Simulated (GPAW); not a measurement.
# HfS2 (P-3m1) in GPAW: settings compared

One crystal, HfS2, is run at these levels: mBEEF, PW91; tasks: band structure.

Everything below comes from runs of GPAW 26.7.0. Logs are shortened: lines on timing, memory, paths and dates and some standing lists are left out, and cuts for length are marked. The log counts tension as positive stress, the text compression.

**The experiment to reproduce.**

“Stress-Tuned Optical Transitions in Layered 1T-MX2 (M= Hf, Zr, Sn; X= S, Se) Crystals”, 2022, arxiv:2210.12074 quotes, for a bulk crystal of HfS2: band gap 1.96 eV (indirect).

“Stress-Tuned Optical Transitions in Layered 1T-MX2 (M=Hf, Zr, Sn; X=S, Se) Crystals”, 2022, pmc:9565717 quotes, for a bulk crystal of HfS2: band gap 1.96 eV (indirect).

How close the calculation comes is told below.

## Step 1: The crystal as given

The structure is trigonal, space group P-3m1 (No. 164). The conventional cell has a = 3.640 Å, b = 3.640 Å, c = 6.056 Å, α = 90.00°, β = 90.00°, γ = 120.00°. Hf (site symmetry -3m) has 6 S at 2.54 Å as nearest neighbours. S (site symmetry 3m) is surrounded by 3 Hf at 2.54 Å.

The cell is a database's computed one.

## Step 2: Band structure, mBEEF, spin-orbit coupling, no magnetisation

Input file run.py:

```python
import numpy as np
from ase.dft.bandgap import bandgap
from ase.io import write
from ase.spacegroup import crystal
from ase.units import GPa
from gpaw import GPAW, PW
from gpaw.spinorbit import soc_eigenstates

# Hf 1a
# S 2d
atoms = crystal(['Hf', 'S'],
                basis=[[0.0, 0.0, 0.0],
                       [0.3333333333, 0.6666666667, 0.23604795]],
                spacegroup=164, setting=1,  # P-3m1
                cellpar=[3.63966418, 3.63966418, 6.05556247, 90.0, 90.0, 120.0],
                primitive_cell=True)

calc = GPAW(mode=PW(600),
            xc='mBEEF',
            kpts={'size': (6, 6, 3), 'gamma': True},
            occupations={'name': 'fermi-dirac', 'width': 0.05},
            nbands=24,
            convergence={'density': 1e-05, 'energy': 1e-05},
            maxiter=150,
            txt='gpaw.txt')
atoms.calc = calc
energy = atoms.get_potential_energy()
forces = atoms.get_forces()
stress = atoms.get_stress()
calc.write('gs.gpw')
write('result.traj', atoms)
print(f'Energy: {energy:.6f} eV')
print('Forces (eV/A):')
print(forces.round(4))
print('Stress (GPa):', (stress / GPa).round(3))
print('Fermi level:', round(calc.get_fermi_level(), 4), 'eV')
print(f'Gap: {bandgap(calc)[0]:.4f} eV, direct: {bandgap(calc, direct=True)[0]:.4f} eV')

path = atoms.cell.bandpath('GMKGALHA,LM,KH', npoints=80, eps=1e-4)
bs_calc = calc.fixed_density(kpts=path, symmetry='off', nbands=38,
                             convergence={'bands': 'CBM+6.0', 'eigenstates': 1e-6}, txt='bands.txt')
bs = bs_calc.band_structure()
bs.write('bs.json')
print(f'Gap on the path: {bandgap(bs_calc)[0]:.4f} eV')

soc = soc_eigenstates(bs_calc, theta=54.7, phi=45, ignore_xc_potential=True)
np.savetxt('soc_bands.dat', soc.eigenvalues(), fmt='%.4f')
mesh = soc_eigenstates('gs.gpw', theta=54.7, phi=45, ignore_xc_potential=True)
np.savetxt('soc_mesh.dat', mesh.eigenvalues(), fmt='%.4f')
print('Fermi level with spin-orbit coupling:', round(mesh.fermi_level, 4), 'eV')
```

Potentials or basis: GPAW PAW data sets (gpaw-data 1.2.1), pw.

On the command line:

```sh
OMP_NUM_THREADS=1 python run.py
```

gpaw.txt:

```text
__  _  _
 | _ |_)|_||  |
 |__||  | ||/\| - 26.7.0

Input parameters:
  mode=PW(ecut=600.0),
  convergence={'density': 1e-05, 'energy': 1e-05},
  kpts=MonkhorstPack(size=(6, 6, 3), gamma=True),
  maxiter=150,
  nbands=24,
  occupations=Occupations(name='fermi-dirac', width=0.05),
  xc=XC(name='mBEEF')

Diagonalizing LCAO Hamiltonian
Converting LCAO to pw mode

            S

        S

       Hf

Atoms  # Å, Bohr magnetons
|   | symbol |         x |        y |        z |    initial magnetic moments |
|---|--------|-----------|----------|----------|-----------------------------|
| 0 |     Hf |  0.000000 | 0.000000 | 0.000000 | ( 0.0000,  0.0000,  0.0000) |
| 1 |      S | -0.000000 | 2.101361 | 1.429403 | ( 0.0000,  0.0000,  0.0000) |
| 2 |      S |  1.819832 | 1.050681 | 4.626159 | ( 0.0000,  0.0000,  0.0000) |

Unit cell  # Å
| periodic |         x |        y |        z |  lengths |     angles |
|----------|-----------|----------|----------|----------|------------|
|      yes |  3.639664 | 0.000000 | 0.000000 | 3.639664 |  90.000000 |
|      yes | -1.819832 | 3.152042 | 0.000000 | 3.639664 |  90.000000 |
|      yes |  0.000000 | 0.000000 | 6.055562 | 6.055562 | 120.000000 |

Number of symmetries: 12
Symmetry operations  # r_c * U_cc + t_c -> r_c
|    | kind |            matrix            |
|----|------|------------------------------|
|  0 |  σ   |  1, 1, 0,  0,-1, 0,  0, 0, 1 |
|  1 |  S6  |  1, 1, 0, -1, 0, 0,  0, 0,-1 |
|  2 |  E   |  1, 0, 0,  0, 1, 0,  0, 0, 1 |
|  3 |  C2  |  1, 0, 0, -1,-1, 0,  0, 0,-1 |
|  4 |  C2  |  0, 1, 0,  1, 0, 0,  0, 0,-1 |
|  5 |  C3  |  0, 1, 0, -1,-1, 0,  0, 0, 1 |
|  6 |  S6  |  0,-1, 0,  1, 1, 0,  0, 0,-1 |
|  7 |  σ   |  0,-1, 0, -1, 0, 0,  0, 0, 1 |
|  8 |  σ   | -1, 0, 0,  1, 1, 0,  0, 0, 1 |
|  9 |  i   | -1, 0, 0,  0,-1, 0,  0, 0,-1 |
| 10 |  C3  | -1,-1, 0,  1, 0, 0,  0, 0, 1 |
| 11 |  C2  | -1,-1, 0,  0, 1, 0,  0, 0,-1 |

BZ-sampling:
  Number of BZ points: 108
  Number of IBZ points: 17

  Monkhorst-Pack size: [6, 6, 3]
  Monkhorst-Pack shift: [0.08333333333333333, 0.08333333333333333, 0.0]

K-points  # in reciprocal-cell coordinates
|     |                                coordinates |     weight |
|-----|--------------------------------------------|------------|
|   0 | (  0.00000000,   0.00000000,   0.00000000) | 0.00925926 |
|   1 | (  0.00000000,   0.00000000,   0.33333333) | 0.01851852 |
|   2 | (  0.16666667,   0.00000000,  -0.33333333) | 0.05555556 |
|   3 | (  0.16666667,   0.00000000,   0.00000000) | 0.05555556 |
|   4 | (  0.16666667,   0.00000000,   0.33333333) | 0.05555556 |
|   5 | (  0.33333333,  -0.16666667,   0.00000000) | 0.05555556 |
|   6 | (  0.33333333,  -0.16666667,   0.33333333) | 0.11111111 |
|   7 | (  0.33333333,   0.00000000,  -0.33333333) | 0.05555556 |
|   8 | (  0.33333333,   0.00000000,   0.00000000) | 0.05555556 |
|   9 | (  0.33333333,   0.00000000,   0.33333333) | 0.05555556 |
| ... |                                            |            |
|  16 | (  0.50000000,   0.50000000,   0.33333333) | 0.05555556 |

Plane wave coefficients: 2331
Cutoff: 600.0 eV

Spin-components: 1 (collinear spins)
Bands:           24
Projectors:      16
Spin-degeneracy: 2
Datatype:        complex128

Parallelization:
  kpt:    1
  domain: 1
  band:   1

Density:
  Valence electrons: 24.0
  Components: 1
  Grid points: [21 21 35]
  Charge: 0.0  # |e|

Potential:
  Grid points: [21 21 35]

species:
  Hf:
    name:    Hafnium
    Z:       72.0
    valence: 12
    core:    60
    charge:  0.0  # [|e|]
    compensation charges:
      type: gauss
      rc: 0.41  # [Å]
      lmax: 2
    cutoffs:
      filter: 2.36  # [Å]
      core: 4.02  # [Å]
    projectors
    | kind |    occ | energy [eV] | rcut [Å] |
    |------|--------|-------------|----------|
    |   5s |  2.000 |     -66.831 |    1.397 |
    |   6s |  2.000 |      -5.097 |    1.397 |
    |   5p |  6.000 |     -35.599 |    1.307 |
    |   6p |  0.000 |      -1.401 |    1.307 |
    |   5d |  2.000 |      -2.699 |    1.334 |
    |    d |        |      24.513 |    1.334 |

    Using partial waves for Hf as LCAO basis

  S:
    name:    Sulfur
    Z:       16.0
    valence: 6
    core:    10
    charge:  0.0  # [|e|]
    compensation charges:
      type: gauss
      rc: 0.24  # [Å]
      lmax: 2
    cutoffs:
      filter: 1.77  # [Å]
      core: 1.66  # [Å]
    projectors
    | kind |    occ | energy [eV] | rcut [Å] |
    |------|--------|-------------|----------|
    |   3s |  2.000 |     -17.254 |    0.974 |
    |   3p |  4.000 |      -7.008 |    0.979 |
    |    s |        |       9.957 |    0.974 |
    |    p |        |      20.203 |    0.979 |
    |    d |        |       0.000 |    0.900 |

    Using partial waves for S as LCAO basis

Reference energy: -431601.355070  # eV

eigensolver:
  PPCG
  Converge bands: occupied
  niter=2

density mixing:
  MSR1-Mixer
  Pratt-step length: 0.05
  Maximum mixing coefficient: 0.75
  Old densities: 10
  SVD Regularization: 0.005
  Good broyden scale: 1.0
  Trust region scale: 1.0
  Backstep threshold: 4.0
  History deletion threshold: 6.0
  Fourier metric: weight=20.0, sigma=0.015

occupation numbers:
  Fermi-Dirac:
    width: 0.0500  # eV

poisson solver:
  ecut: 4800.0  # eV

xc functional:
  name: mBEEF with 2 nearest neighbor stencil

convergence criteria:
- Maximum integral of absolute [dens]ity change: 1e-05 electrons / valence electron
- Maximum [total energy] change in last 3 cyles: 1e-05 eV / valence electron
- Maximum integral of absolute [eigenst]ate change: 4e-08 eV^2 / valence electron
maximum number of iterations: 150

SCF iterations
|iter     | |      energy | eigst |  dens |
|---------|-|-------------|-------|-------|
|iter:   1| | -337.812099 | +0.00 |       |
|iter:   2| | -323.087138 | -0.79 | -1.01 |
|iter:   3| | -322.997176 | -1.23 | -1.04 |
|iter:   4| | -322.888113 | -1.71 | -1.28 |
|iter:   5| | -322.892159 | -2.39 | -1.54 |
|iter:   6| | -322.911807 | -2.34 | -1.72 |
|iter:   7| | -322.913863 | -3.69 | -2.56 |
|iter:   8| | -322.914323 | -4.60 | -2.92 |
|iter:   9| | -322.914323 | -6.08 | -3.61 |
|iter:  10| | -322.914325c| -6.98 | -4.23 |
|iter:  11| | -322.914325c| -7.95c| -4.84 |
|iter:  12| | -322.914325c| -8.29c| -5.39c|

Converged in 12 steps
Energy contributions relative to reference atoms: (reference = -431601.355070)

Energy contributions:
  Kinetic:          38.456596
  Coulomb:         -39.104740
  Zero:             -0.139831
  External:          0.000000
  Xc:             -322.126351
  Entropy:          -0.000000
  Spinorbit:         0.000000
  ----------------------------
  Free energy:    -322.914325
  Extrapolated:   -322.914325

dipole moment: (-6.581946, -11.400265, -21.901684)  # |e|*Ang

Fermi level: 5.020
Eigenvalues  # (at kpt = [0.000, 0.000, 0.000])
| band index |      eig [eV] | occ [0-2] |
|------------|---------------|-----------|
|          0 |       -58.487 |     2.000 |
|        ... |               |           |
|          4 |        -9.416 |     2.000 |
|          5 |        -7.761 |     2.000 |
|          6 |        -0.303 |     2.000 |
|          7 |         1.331 |     2.000 |
|          8 |         1.331 |     2.000 |
|          9 |         4.126 |     2.000 |
|         10 |         4.126 |     2.000 |
|         11 |         4.151 |     2.000 |
|         12 |         6.591 |     0.000 |
|         13 |         6.601 |     0.000 |
|         14 |         7.364 |     0.000 |
|         15 |        10.094 |     0.000 |
|         16 |        10.095 |     0.000 |
|         17 |        10.931 |     0.000 |
|         18 |        11.082 |     0.000 |
|         19 |        14.657 |     0.000 |
|        ... |               |           |
|         23 |        19.311 |     0.000 |

Gap: 1.715 eV
Transition (v -> c):
  (s=0, k=3, n=11, [0.17, 0.00, 0.00]) -> (s=0, k=16, n=12, [0.50, 0.50, 0.33])
Direct/indirect transitions are different
Direct gap: 2.397 eV
Transition at: (s=0, k=3, n=11, [0.17, 0.00, 0.00])

Forces  # eV/Ang
|       x |        y |        z |
|---------|----------|----------|
| 0.00000 |  0.00000 |  0.00000 |  # Hf   0
| 0.00000 | -0.00000 | -0.20020 |  # S    1
| 0.00000 |  0.00000 |  0.20020 |  # S    2

Stress tensor  # eV/Ang^3
|         x |         y |         z |
|-----------|-----------|-----------|
| -0.000880 | -0.000000 |  0.000000 |
|  0.000000 | -0.000880 |  0.000000 |
|  0.000000 |  0.000000 | -0.001729 |

# Writing to gs.gpw (mode='')
```

It took 1.9 min on 1 thread of AMD EPYC 9R45 (Zen 5), shared host; peak memory 0.52 GiB.

What came out:

```
Free energy             : -322.9143 eV
Pressure                : 0.2 GPa
Largest force           : 0.200 eV/Å
Band gap on the k mesh  : 1.64 eV, indirect (least direct gap 2.32 eV)
Band gap along the path : 1.60 eV, indirect (least direct gap 2.32 eV)
```

Forces on the atoms (eV/Å):
```
Hf   0.000  0.000  0.000
S    0.000  0.000 -0.200
S    0.000  0.000  0.200
```

Levels at the corners of the path, in eV from the valence-band top:
```csv
point,band 22,band 23,band 24,band 25,band 26,band 27
Γ,-0.02,0.00,0.00,2.32,2.32,2.37
M,-1.74,-1.24,-1.24,1.73,1.73,4.23
K,-2.02,-1.59,-1.59,3.01,3.01,3.95
Γ,-0.02,0.00,0.00,2.32,2.32,2.37
A,-0.25,-0.09,-0.09,2.31,2.31,2.34
L,-1.18,-0.85,-0.85,1.60,1.60,4.23
H,-1.83,-1.82,-1.82,3.14,3.14,3.73
A,-0.25,-0.09,-0.09,2.31,2.31,2.34
L,-1.18,-0.85,-0.85,1.60,1.60,4.23
M,-1.74,-1.24,-1.24,1.73,1.73,4.23
K,-2.02,-1.59,-1.59,3.01,3.01,3.95
H,-1.83,-1.82,-1.82,3.14,3.14,3.73
```

Caveat: spin-orbit coupling was added after a scalar SCF, so levels and gaps hold it while energy, forces, pressure and moments don't; this program's spin-orbit splittings come out too wide for heavy elements; the PAW data sets were made with another functional, which shifts forces and pressure a little.

## Step 3: Band structure, PW91, spin-orbit coupling, no magnetisation

Changes to run.py since step 2:

```diff
@@ -2,19 +2,13 @@
 from ase.dft.bandgap import bandgap
-from ase.io import write
-from ase.spacegroup import crystal
+from ase.io import read, write
 from ase.units import GPa
-from gpaw import GPAW, PW
+from gpaw import GPAW, PW, setup_paths
 from gpaw.spinorbit import soc_eigenstates
 
-# Hf 1a
-# S 2d
-atoms = crystal(['Hf', 'S'],
-                basis=[[0.0, 0.0, 0.0],
-                       [0.3333333333, 0.6666666667, 0.23604795]],
-                spacegroup=164, setting=1,  # P-3m1
-                cellpar=[3.63966418, 3.63966418, 6.05556247, 90.0, 90.0, 120.0],
-                primitive_cell=True)
+setup_paths.insert(0, '.')
+
+atoms = read('HfS2.xyz')
 
 calc = GPAW(mode=PW(600),
-            xc='mBEEF',
+            xc='GGA_X_PW91+GGA_C_PW91',
             kpts={'size': (6, 6, 3), 'gamma': True},
@@ -45,5 +39,5 @@
 
-soc = soc_eigenstates(bs_calc, theta=54.7, phi=45, ignore_xc_potential=True)
+soc = soc_eigenstates(bs_calc, theta=0, phi=0)
 np.savetxt('soc_bands.dat', soc.eigenvalues(), fmt='%.4f')
-mesh = soc_eigenstates('gs.gpw', theta=54.7, phi=45, ignore_xc_potential=True)
+mesh = soc_eigenstates('gs.gpw', theta=0, phi=0)
 np.savetxt('soc_mesh.dat', mesh.eigenvalues(), fmt='%.4f')
```

Input file HfS2.xyz:

```xyz
3
Lattice="3.6396641800 0.0000000000 0.0000000000 -1.8198320900 3.1520416411 0.0000000000 0.0000000000 0.0000000000 6.0555624700" Properties=species:S:1:pos:R:3 pbc="T T T"
Hf     0.0000000000      0.0000000000      0.0000000000
S     -0.0000000002      2.1013610942      1.4294031071
S      1.8198320902      1.0506805469      4.6261593629
```

Potentials or basis: PAW data sets generated in the run's folder for this functional, pw.

On the command line:

```sh
gpaw-setup -f GGA_X_PW91+GGA_C_PW91 Hf S
OMP_NUM_THREADS=1 python run.py
```

gpaw.txt:

```text
__  _  _
 | _ |_)|_||  |
 |__||  | ||/\| - 26.7.0

Input parameters:
  mode=PW(ecut=600.0),
  convergence={'density': 1e-05, 'energy': 1e-05},
  kpts=MonkhorstPack(size=(6, 6, 3), gamma=True),
  maxiter=150,
  nbands=24,
  occupations=Occupations(name='fermi-dirac', width=0.05),
  xc=XC(name='GGA_X_PW91+GGA_C_PW91')

Diagonalizing LCAO Hamiltonian
Converting LCAO to pw mode

            S

        S

       Hf

Atoms  # Å, Bohr magnetons
|   | symbol |         x |        y |        z |    initial magnetic moments |
|---|--------|-----------|----------|----------|-----------------------------|
| 0 |     Hf |  0.000000 | 0.000000 | 0.000000 | ( 0.0000,  0.0000,  0.0000) |
| 1 |      S | -0.000000 | 2.101361 | 1.429403 | ( 0.0000,  0.0000,  0.0000) |
| 2 |      S |  1.819832 | 1.050681 | 4.626159 | ( 0.0000,  0.0000,  0.0000) |

Unit cell  # Å
| periodic |         x |        y |        z |  lengths |     angles |
[... 174 lines left out ...]
  External:          0.000000
  Xc:              -17.829520
  Entropy:          -0.000001
  Spinorbit:         0.000000
  ----------------------------
  Free energy:     -20.463140
  Extrapolated:    -20.463140

dipole moment: (-6.615435, -11.458269, -22.013118)  # |e|*Ang

Fermi level: 5.365
Eigenvalues  # (at kpt = [0.000, 0.000, 0.000])
| band index |      eig [eV] | occ [0-2] |
|------------|---------------|-----------|
|          0 |       -57.150 |     2.000 |
|        ... |               |           |
|          4 |        -8.219 |     2.000 |
|          5 |        -6.582 |     2.000 |
|          6 |         0.245 |     2.000 |
|          7 |         2.020 |     2.000 |
|          8 |         2.020 |     2.000 |
|          9 |         4.701 |     2.000 |
[... 8 lines left out ...]
|         18 |        10.682 |     0.000 |
|         19 |        14.376 |     0.000 |
|        ... |               |           |
|         23 |        18.886 |     0.000 |

Gap: 1.267 eV
Transition (v -> c):
  (s=0, k=0, n=11, [0.00, 0.00, 0.00]) -> (s=0, k=16, n=12, [0.50, 0.50, 0.33])
Direct/indirect transitions are different
Direct gap: 1.962 eV
Transition at: (s=0, k=7, n=11, [0.33, 0.00, -0.33])

Forces  # eV/Ang
|       x |        y |        z |
|---------|----------|----------|
| 0.00000 |  0.00000 |  0.00000 |  # Hf   0
| 0.00000 | -0.00000 |  0.20652 |  # S    1
| 0.00000 | -0.00000 | -0.20652 |  # S    2

Stress tensor  # eV/Ang^3
|         x |         y |         z |
|-----------|-----------|-----------|
| -0.010269 |  0.000000 |  0.000000 |
|  0.000000 | -0.010269 | -0.000000 |
|  0.000000 | -0.000000 | -0.013815 |

# Writing to gs.gpw (mode='')
```

Run time: 38 s. Hardware: 1 thread of AMD EPYC 9R45 (Zen 5), shared host; peak memory 0.38 GiB.

What came out:

| Item | Value |
| --- | --- |
| Free energy | -20.4631 eV |
| Pressure | 1.8 GPa |
| Largest force | 0.207 eV/Å |
| Band gap on the k mesh | 1.17 eV, indirect (least direct gap 1.89 eV) |
| Band gap along the path | 1.12 eV, indirect (least direct gap 1.89 eV) |

Forces in eV/Å, atoms in the order of the input:
```
Hf   0.000  0.000  0.000
S    0.000  0.000  0.207
S    0.000  0.000 -0.207
```

Stress tensor (GPa, compression positive):
```
1.65 0.00 0.00
0.00 1.65 0.00
0.00 0.00 2.21
```

Levels at the corners of the path, in eV from the valence-band top:
```tsv
point	band 22	band 23	band 24	band 25	band 26	band 27
Γ	-0.05	0.00	0.00	1.89	1.89	1.94
M	-1.79	-1.22	-1.22	1.26	1.26	3.81
K	-2.03	-1.61	-1.61	2.52	2.52	3.52
Γ	-0.05	0.00	0.00	1.89	1.89	1.94
A	-0.25	-0.09	-0.09	1.88	1.88	1.91
L	-1.16	-0.85	-0.85	1.12	1.12	3.82
H	-1.80	-1.79	-1.79	2.67	2.67	3.25
A	-0.25	-0.09	-0.09	1.88	1.88	1.91
L	-1.16	-0.85	-0.85	1.12	1.12	3.82
M	-1.79	-1.22	-1.22	1.26	1.26	3.81
K	-2.03	-1.61	-1.61	2.52	2.52	3.52
H	-1.80	-1.79	-1.79	2.67	2.67	3.25
```

Caveat: spin-orbit coupling was added after a scalar SCF, so levels and gaps hold it while energy, forces, pressure and moments don't; this program's spin-orbit splittings come out too wide for heavy elements; this functional lacks dispersion, which binds the layers, so the pressure and a relaxed spacing across them are unreliable.

## Step 4: Against experiment

Step 2. A measured gap of HfS2 is 1.96 eV (indirect; quoted in “Stress-Tuned Optical Transitions in Layered 1T-MX2 (M= Hf, Zr, Sn; X= S, Se) Crystals”, 2022, arxiv:2210.12074); the calculated 1.60 eV misses it by -0.36 eV. The value is that of mBEEF, without temperature or zero-point motion. The cell is a database's relaxed one, not the measured one, which moves gaps too.

Step 3. Against the measured gap of HfS2, 1.96 eV (indirect; quoted in “Stress-Tuned Optical Transitions in Layered 1T-MX2 (M=Hf, Zr, Sn; X=S, Se) Crystals”, 2022, pmc:9565717), the calculated 1.12 eV is off by -0.84 eV. The value is that of PW91, without temperature or zero-point motion. Semilocal functionals fall short of measured gaps as a rule. The cell is a database's relaxed one, not the measured one, which moves gaps too.
